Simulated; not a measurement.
# V: energy and pressure over a range of volumes

How stiff is V, and at what volume does the pressure vanish? The cell is scaled evenly, atoms carried along, and solved with LAPW, PAW and all-electron datasets made for the crystal.

Program: an electronic-structure code. Level of theory: DFT r²SCAN, scalar-relativistic. These are calculated values, not measurements.

## (1) Starting point

It takes space group Im-3m (No. 229, cubic). The conventional cell has a = 2.982 Å, b = 2.982 Å, c = 2.982 Å, α = 90.00°, β = 90.00°, γ = 90.00°. V (site symmetry m-3m) has 8 V at 2.58 Å as nearest neighbours.

Coordinates:

```xyz
1
Lattice="-1.4912 1.4912 1.4912 1.4912 -1.4912 1.4912 1.4912 1.4912 -1.4912" Properties=species:S:1:pos:R:3 pbc="T T T"
V     0.0000    0.0000    0.0000
```

Structure from a Materials Project entry, not relaxed further.

## (2) Volume × 0.9405, LAPW

Input file input.yaml:

```yaml
crystal:
  lattice:
    - [-1.4610173538, 1.4610173538, 1.4610173538]
    - [1.4610173538, -1.4610173538, 1.4610173538]
    - [1.4610173538, 1.4610173538, -1.4610173538]
  atoms:
    - { symbol: V, position: [0.0, 0.0, 0.0] }
kpoints:
  mp_grid: { grid: [15, 15, 15] }
scf:
  occupations: { method: fermi_dirac, width: 0.03 }
hamiltonian:
  xc: r2scan
  pseudopotentials: { kind: all_electron, lapw: { basis_error: 0.00025 } }
output:
  forces: true
  stress: true
  eigenvalues: true
```

Command:

```sh
$ dft run input.yaml --threads 1 --pin off --max-ram 2048MiB --backend cpu --events-out ev --progress --plain --runs-dir out
```

The program printed, shortened:

```text
LAPW: plane waves up to 9.221 Å⁻¹, error target 2.5e-4 eV per atom; small_component_spin mean_spin; V in spheres of 1.265 Å, 13 of its electrons in bands, Dirac shells []
[...]
Pseudopotentials: kind: all_electron
Pseudopotential: V, LAPW, valence charge 13, Koelling and Harmon's equation, gaussian nucleus
Functional definition: r2SCAN
[...]
Crystal: 1 atoms, lattice volume = 12.475 Å³
Basis set: ecut = 323.95690455279225 eV, 177 PW (Γ), exchange–correlation at level 3
Bands: 11, of which v1, the nominal top of the filled ones, is band 7 counted from 1 (6 counted from 0)
Symmetry: 48 space group operations
Space group: Im-3m (ITA 229), of the structure as read, at distance tolerance 2.3e-5 Å
k-points: 120 of 3375
[...]
SCF iter   1: F=—  HF=-25837.653267 eV  |F-HF|=—  |Δ(HF+E_count)|=         —  Δρ=3.88e-2  dr2=1.04e-1  dr2_τ=1.84e-1  ethr=7.96e-4  ⟨swp⟩=2.7  Hψ=9283  notcnv=0
[...]
the basis was enlarged: its passes take 1.8 MiB over the memory plan, 1 of 1 planned eigensolver slots
[...]
SCF iter   6: F=-25837.391299 eV  HF=-25837.391299 eV  |F-HF|=6.23e-8  |Δ(HF+E_count)|=   1.71e-6  Δρ=3.78e-6  dr2=5.51e-10  dr2_τ=7.14e-8  ethr=2.65e-10  ⟨swp⟩=3.0  Hψ=4100  notcnv=0
[...]
SCF converged after 6 iterations
Free energy (F): -25837.391299 eV
[...]
E sigma→0 (E₀):  -25837.389695 eV
Entropy (-TS):   -0.003209 eV (-3.209 meV/atom)
Fermi energy:    18.571580 eV
[...]
--- Forces (eV/Å), atoms counted from 1 ---
  atom   1  V     -0.00000000     0.00000000     0.00000000
[...]
--- Stress (GPa, compression-positive) ---
       12.802194       0.000000       0.000000
        0.000000      12.802194       0.000000
        0.000000       0.000000      12.802194
  P = ⅓ Tr σ = 12.8022 GPa (128.022 kbar)
--- Band table (eV; the first three rows and the last of 120) ---
  k-point 0: bands = ["-47.6724", "-19.6613", "-19.6613", "-19.6613", "11.3555", "19.0732", "19.0732", "19.0732", "21.4529", "21.4529", "40.5308"]
[...]
```

Wall time 11 s (1 thread, shared host).

Result: pressure 12.80 GPa; no gap.

## (3) Volume × 0.9405, PAW

input.yaml, as its differences from that of step 2:

```diff
@@ -13,3 +13,3 @@
   xc: r2scan
-  pseudopotentials: { kind: all_electron, lapw: { basis_error: 0.00025 } }
+  pseudopotentials: { kind: paw }
 output:
@@ -18 +18,6 @@
   eigenvalues: true
+  efg: { contact_densities: true }
+  write_density: true
+  write_potential: true
+  elf: true
+  volumetric_format: npy
```

Command:

```sh
$ dft run input.yaml --threads 1 --pin off --max-ram 2048MiB --backend cpu --events-out ev --progress --plain --runs-dir out
```

The program printed, shortened:

```text
[...]
Pseudopotentials: kind: paw
Pseudopotential: V, paw, valence charge 13, recommended cutoff 500 eV (meta_gga)
Functional definition: r2SCAN
[...]
Crystal: 1 atoms, lattice volume = 12.475 Å³
Basis set: ecut = 500 eV, 321 PW (Γ), exchange–correlation on 80×80×80 points (64 copies of the dense FFT grid, shifted against one another)
Bands: 11, of which v1, the nominal top of the filled ones, is band 7 counted from 1 (6 counted from 0)
Symmetry: 48 space group operations
Space group: Im-3m (ITA 229), of the structure as read, at distance tolerance 2.3e-5 Å
k-points: 120 of 3375
[...]
SCF iter   1: F=—  HF=-2917.003948 eV  |F-HF|=—  |Δ(HF+E_count)|=         —  Δρ=1.56e-2  dr2=1.99e-2  dr2_τ=2.62e-2  ethr=1.77e-3  ⟨swp⟩=4.4  Hψ=6533  notcnv=0
[...]
SCF iter   6: F=-2917.040444 eV  HF=-2917.040444 eV  |F-HF|=4.54e-10  |Δ(HF+E_count)|=   2.34e-7  Δρ=1.12e-5  dr2=1.02e-8  dr2_τ=7.67e-10  ethr=7.69e-10  ⟨swp⟩=8.4  Hψ=7595  notcnv=0
[...]
SCF converged after 6 iterations
Free energy (F): -2917.040444 eV
[...]
E sigma→0 (E₀):  -2917.038839 eV
Entropy (-TS):   -0.003209 eV (-3.209 meV/atom)
Fermi energy:    17.995319 eV
[...]
--- Forces (eV/Å), atoms counted from 1 ---
  atom   1  V     -0.00000000     0.00000000     0.00000000
[...]
--- Stress (GPa, compression-positive) ---
       12.883402      -0.000000      -0.000000
       -0.000000      12.883402      -0.000000
        0.000000      -0.000000      12.883402
  P = ⅓ Tr σ = 12.8834 GPa (128.834 kbar)
--- PAW observables at the nuclei: V_zz in 10²¹ V/m², potentials from the cell's mean, atoms counted from 1 ---
  atom   1  V  V_zz =    -0.000000   η = 0.0000   by run symmetry: forbidden
            electrostatic potential = -2698.982742 V   contact ρ = 65942.719716 e/Å³
--- Band table (eV; the first three rows and the last of 120) ---
  k-point 0: bands = ["-48.2378", "-20.2287", "-20.2287", "-20.2287", "10.7860", "18.4938", "18.4938", "18.4938", "20.8728", "20.8728", "39.9608"]
[...]
```

Run time: 4.9 s. Hardware: 1 thread, shared host.

Read from it: pressure 12.88 GPa; no gap.

## (4) Volume × 0.9405, crystal datasets

input.yaml, as its differences from that of step 3:

```diff
@@ -13,3 +13,3 @@
   xc: r2scan
-  pseudopotentials: { kind: paw }
+  pseudopotentials: { kind: all_electron, datasets: crystal }
 output:
@@ -19,5 +19 @@
   efg: { contact_densities: true }
-  write_density: true
-  write_potential: true
-  elf: true
-  volumetric_format: npy
```

Command:

```sh
$ dft run input.yaml --threads 1 --pin off --max-ram 2048MiB --backend cpu --events-out ev --progress --plain --runs-dir out
```

The program printed, shortened:

```text
[...]
Pseudopotentials: kind: all_electron
Pseudopotential: V, paw, valence charge 13, recommended cutoff 300 eV (normal), Koelling and Harmon's equation, gaussian nucleus
Functional definition: r2SCAN
[...]
Crystal: 1 atoms, lattice volume = 12.475 Å³
Basis set: ecut = 300 eV, 141 PW (Γ), exchange–correlation on 60×60×60 points (27 copies of the dense FFT grid, shifted against one another)
Bands: 11, of which v1, the nominal top of the filled ones, is band 7 counted from 1 (6 counted from 0)
Symmetry: 48 space group operations
Space group: Im-3m (ITA 229), of the structure as read, at distance tolerance 2.3e-5 Å
k-points: 120 of 3375
[...]
SCF iter   1: F=—  HF=-25838.581875 eV  |F-HF|=—  |Δ(HF+E_count)|=         —  Δρ=2.00e-1  dr2=4.49e0  dr2_τ=9.52e-3  ethr=3.43e-2  ⟨swp⟩=2.0  Hψ=6942  notcnv=0
[...]
In the spheres:  the bands' charges fall short by 1.4e-6 e at most (sound up to 1e-3)
Fermi energy:    18.570797 eV
[...]
  The terms above E_closure are by the made datasets' own strengths, without shells solved beside the bands.
--- Forces (eV/Å), atoms counted from 1 ---
  atom   1  V      0.00000000     0.00000000     0.00000000
[...]
--- Stress (GPa, compression-positive) ---
       12.766635      -0.000000      -0.000000
        0.000000      12.766635      -0.000000
        0.000000      -0.000000      12.766635
  P = ⅓ Tr σ = 12.7666 GPa (127.666 kbar)
--- PAW observables at the nuclei: V_zz in 10²¹ V/m², potentials from the cell's mean, atoms counted from 1 ---
  atom   1  V  V_zz =    +0.000000   η = 0.0000   by run symmetry: forbidden
            electrostatic potential = -2699.527747 V   contact ρ = 65962.655283 e/Å³
--- Band table (eV; the first three rows and the last of 120) ---
  k-point 0: bands = ["-47.6729", "-19.6619", "-19.6619", "-19.6619", "11.3542", "19.0726", "19.0726", "19.0726", "21.4523"]
[...]
```

It took 8.4 s on 1 thread, shared host.

Read from it: pressure 12.77 GPa; no gap.

## (5) Volume × 0.97, LAPW

Input file input.yaml:

```yaml
crystal:
  lattice:
    - [-1.4761359342, 1.4761359342, 1.4761359342]
    - [1.4761359342, -1.4761359342, 1.4761359342]
    - [1.4761359342, 1.4761359342, -1.4761359342]
  atoms:
    - { symbol: V, position: [0.0, 0.0, 0.0] }
kpoints:
  mp_grid: { grid: [15, 15, 15] }
scf:
  occupations: { method: fermi_dirac, width: 0.03 }
hamiltonian:
  xc: r2scan
  pseudopotentials: { kind: all_electron, lapw: { basis_error: 0.00025 } }
output:
  forces: true
  stress: true
  eigenvalues: true
```

Command:

```sh
$ dft run input.yaml --threads 1 --pin off --max-ram 2048MiB --backend cpu --events-out ev --progress --plain --runs-dir out
```

The program printed, shortened:

```text
LAPW: plane waves up to 9.116 Å⁻¹, error target 2.5e-4 eV per atom; small_component_spin mean_spin; V in spheres of 1.278 Å, 13 of its electrons in bands, Dirac shells []
[...]
Pseudopotentials: kind: all_electron
Pseudopotential: V, LAPW, valence charge 13, Koelling and Harmon's equation, gaussian nucleus
Functional definition: r2SCAN
[...]
Crystal: 1 atoms, lattice volume = 12.866 Å³
Basis set: ecut = 316.6080294546578 eV, 177 PW (Γ), exchange–correlation at level 3
Bands: 11, of which v1, the nominal top of the filled ones, is band 7 counted from 1 (6 counted from 0)
Symmetry: 48 space group operations
Space group: Im-3m (ITA 229), of the structure as read, at distance tolerance 2.3e-5 Å
k-points: 120 of 3375
[...]
SCF iter   1: F=—  HF=-25837.690856 eV  |F-HF|=—  |Δ(HF+E_count)|=         —  Δρ=3.85e-2  dr2=1.08e-1  dr2_τ=2.00e-1  ethr=8.26e-4  ⟨swp⟩=2.7  Hψ=9284  notcnv=0
[...]
the basis was enlarged: its passes take 1.8 MiB over the memory plan, 1 of 1 planned eigensolver slots
[...]
SCF iter   6: F=-25837.413647 eV  HF=-25837.413647 eV  |F-HF|=6.72e-8  |Δ(HF+E_count)|=   1.98e-6  Δρ=3.10e-6  dr2=3.88e-10  dr2_τ=5.20e-8  ethr=5.45e-10  ⟨swp⟩=3.0  Hψ=4015  notcnv=0
[...]
SCF converged after 6 iterations
Free energy (F): -25837.413647 eV
[...]
E sigma→0 (E₀):  -25837.411730 eV
Entropy (-TS):   -0.003835 eV (-3.835 meV/atom)
Fermi energy:    17.929228 eV
[...]
--- Forces (eV/Å), atoms counted from 1 ---
  atom   1  V     -0.00000000     0.00000000     0.00000000
[...]
--- Stress (GPa, compression-positive) ---
        5.698811       0.000000       0.000000
        0.000000       5.698811       0.000000
        0.000000       0.000000       5.698811
  P = ⅓ Tr σ = 5.6988 GPa (56.988 kbar)
--- Band table (eV; the first three rows and the last of 120) ---
  k-point 0: bands = ["-48.3516", "-20.4021", "-20.4021", "-20.4021", "10.7642", "18.4218", "18.4218", "18.4218", "20.7193", "20.7193", "39.6341"]
[...]
```

It took 10 s on 1 thread, shared host.

This run gives: pressure 5.70 GPa; no gap.

## (6) Volume × 0.97, PAW

input.yaml, as its differences from that of step 5:

```diff
@@ -13,3 +13,3 @@
   xc: r2scan
-  pseudopotentials: { kind: all_electron, lapw: { basis_error: 0.00025 } }
+  pseudopotentials: { kind: paw }
 output:
@@ -18 +18,2 @@
   eigenvalues: true
+  efg: { contact_densities: true }
```

Command:

```sh
$ dft run input.yaml --threads 1 --pin off --max-ram 2048MiB --backend cpu --events-out ev --progress --plain --runs-dir out
```

The program printed, shortened:

```text
[...]
Pseudopotentials: kind: paw
Pseudopotential: V, paw, valence charge 13, recommended cutoff 500 eV (meta_gga)
Functional definition: r2SCAN
[...]
Crystal: 1 atoms, lattice volume = 12.866 Å³
Basis set: ecut = 500 eV, 321 PW (Γ), exchange–correlation on 80×80×80 points (64 copies of the dense FFT grid, shifted against one another)
Bands: 11, of which v1, the nominal top of the filled ones, is band 7 counted from 1 (6 counted from 0)
Symmetry: 48 space group operations
Space group: Im-3m (ITA 229), of the structure as read, at distance tolerance 2.3e-5 Å
k-points: 120 of 3375
[...]
SCF iter   1: F=—  HF=-2917.031039 eV  |F-HF|=—  |Δ(HF+E_count)|=         —  Δρ=1.63e-2  dr2=2.38e-2  dr2_τ=2.29e-2  ethr=1.77e-3  ⟨swp⟩=4.4  Hψ=6466  notcnv=0
[...]
SCF iter   6: F=-2917.062953 eV  HF=-2917.062953 eV  |F-HF|=4.13e-9  |Δ(HF+E_count)|=   2.93e-7  Δρ=1.54e-5  dr2=2.14e-8  dr2_τ=8.17e-10  ethr=7.69e-10  ⟨swp⟩=5.4  Hψ=5767  notcnv=0
[...]
SCF converged after 6 iterations
Free energy (F): -2917.062953 eV
[...]
E sigma→0 (E₀):  -2917.061053 eV
Entropy (-TS):   -0.003800 eV (-3.800 meV/atom)
Fermi energy:    17.372215 eV
[...]
--- Forces (eV/Å), atoms counted from 1 ---
  atom   1  V     -0.00000000     0.00000000     0.00000000
[...]
--- Stress (GPa, compression-positive) ---
        5.752152      -0.000000      -0.000000
        0.000000       5.752152       0.000000
        0.000000      -0.000000       5.752152
  P = ⅓ Tr σ = 5.7522 GPa (57.522 kbar)
--- PAW observables at the nuclei: V_zz in 10²¹ V/m², potentials from the cell's mean, atoms counted from 1 ---
  atom   1  V  V_zz =    -0.000000   η = 0.0000   by run symmetry: forbidden
            electrostatic potential = -2698.227738 V   contact ρ = 65942.097301 e/Å³
--- Band table (eV; the first three rows and the last of 120) ---
  k-point 0: bands = ["-48.8977", "-20.9503", "-20.9503", "-20.9503", "10.2130", "17.8616", "17.8616", "17.8616", "20.1585", "20.1585", "39.0828"]
[...]
```

It took 4 s on 1 thread, shared host.

This run gives: pressure 5.75 GPa; no gap.

(Part 1 of 2 ends here.)
